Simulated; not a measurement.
Geometry optimisation: input, command and trajectory.

```yaml
crystal:
  lattice:
    - [3.1757670142, 0.0, 0.0]
    - [0.0, 3.1757670142, 0.0]
    - [0.0, 0.0, 3.1757670142]
  atoms:
    - { symbol: Ti, position: [0.5, 0.5, 0.5] }
    - { symbol: Pd, position: [0.0, 0.0, 0.0] }
basis:
  ecutwfc: 420
kpoints:
  mp_grid: { grid: [14, 14, 14] }
hamiltonian:
  xc: pbe
  dispersion: d3bj
scf:
  occupations: { method: gaussian, width: 0.1 }
output:
  forces: true
  stress: true
  eigenvalues: true
relax:
  adjacent_minimum: "off"
  f_tol: 0.005
  max_steps: 50
  cell: { stress_tol: 0.05 }
```

```bash
dft run input.yaml --threads 1 --pin off --max-ram 2560MiB --backend cpu --events-out ev --progress --plain --runs-dir out
```

Level of theory: DFT PBE+D3(BJ), scalar-relativistic, plane waves, PAW.

Of 5 frames 5 are shown, positions in Å and forces in eV/Å; the SCF threshold varies from step to step. Steps run on the plane waves of an earlier cell, with a Pulay correction in the pressure. The basis is chosen afresh for the last frame, the zero of the energies, and at times for earlier ones too; energy and pressure step there, also at an unchanged geometry. The mark taken_back stands on steps that the optimiser undid.

```xyz
2
Lattice="3.1758 0.0000 0.0000 0.0000 3.1758 0.0000 0.0000 0.0000 3.1758" Properties=species:S:1:pos:R:3:forces:R:3 pbc="T T T" step=1 free_energy_over_end_meV_per_atom=14.49 pressure_GPa=-6.60
Ti    1.5879    1.5879    1.5879    0.0000    0.0000    0.0000
Pd    0.0000    0.0000    0.0000    0.0000    0.0000    0.0000
2
Lattice="3.0848 0.0000 0.0000 0.0000 3.0848 0.0000 0.0000 0.0000 3.0848" Properties=species:S:1:pos:R:3:forces:R:3 pbc="T T T" step=2 free_energy_over_end_meV_per_atom=15.68 pressure_GPa=8.15 taken_back
Ti    1.5424    1.5424    1.5424    0.0000    0.0000    0.0000
Pd    0.0000    0.0000    0.0000    0.0000    0.0000    0.0000
2
Lattice="3.1338 0.0000 0.0000 0.0000 3.1338 0.0000 0.0000 0.0000 3.1338" Properties=species:S:1:pos:R:3:forces:R:3 pbc="T T T" step=3 free_energy_over_end_meV_per_atom=-0.12 pressure_GPa=-0.56
Ti    1.5669    1.5669    1.5669    0.0000    0.0000    0.0000
Pd    0.0000    0.0000    0.0000    0.0000    0.0000    0.0000
2
Lattice="3.1303 0.0000 0.0000 0.0000 3.1303 0.0000 0.0000 0.0000 3.1303" Properties=species:S:1:pos:R:3:forces:R:3 pbc="T T T" step=4 free_energy_over_end_meV_per_atom=-0.23 pressure_GPa=-0.01
Ti    1.5652    1.5652    1.5652    0.0000    0.0000    0.0000
Pd    0.0000    0.0000    0.0000    0.0000    0.0000    0.0000
2
Lattice="3.1303 0.0000 0.0000 0.0000 3.1303 0.0000 0.0000 0.0000 3.1303" Properties=species:S:1:pos:R:3:forces:R:3 pbc="T T T" step=5 free_energy_over_end_meV_per_atom=0.00 pressure_GPa=0.02
Ti    1.5652    1.5652    1.5652    0.0000    0.0000    0.0000
Pd    0.0000    0.0000    0.0000    0.0000    0.0000    0.0000
```

It took 14 s on 1 thread of Intel(R) Xeon(R) Platinum 8488C (Sapphire Rapids), with other jobs on the host, peak memory 0.43 GiB.